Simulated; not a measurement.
Runs of the program on Cr. The structure is cubic, space group Im-3m (No. 229). The conventional cell has a = 2.969 Å, b = 2.969 Å, c = 2.969 Å, α = 90.00°, β = 90.00°, γ = 90.00°. Cr (site symmetry m-3m) has 8 Cr at 2.57 Å as nearest neighbours.

```tsv
spin	fixed moment (μB)	pressure (GPa)	moment (μB)
collinear, ferromagnetic start	4.5	72.8	4.50
collinear, ferromagnetic start	2.2	(a)	2.20
collinear, ferromagnetic start	3.0	24.4	3.00
collinear, ferromagnetic start	3.8	47.2	3.80
collinear, program default start	0.0	-24.4	0.00
collinear, ferromagnetic start	0.8	-19.1	0.80
collinear, ferromagnetic start	6.0	135.8	6.00
collinear, ferromagnetic start	1.5	(b)	1.50
```

Alike in all rows: task single point; level PBE; potentials or basis built-in PAW; cell as given; k mesh 10 × 10 × 10; cutoff (eV) 420; smearing fermi-dirac 0.05 eV.

**Question.** Estimate the missing entries.

**Answer.** (a) 4.5; (b) -8.9.

Caveats: the total moment is fixed, so each spin has its own Fermi level; the thresholds are loose for stress; the pressure on the cell as given is tens of GPa (some runs).

Time and hardware: 8 timed runs behind this (PBE single point) took 0.65 to 1.1 s of wall time each (median 0.83 s), on 2 threads of Arm Neoverse V1. Launch command: `dft run input.yaml --threads 2 --pin off --max-ram 5632MiB --backend cpu --events-out ev --progress --plain --runs-dir out`. The hosts were shared, and the program was a development build.
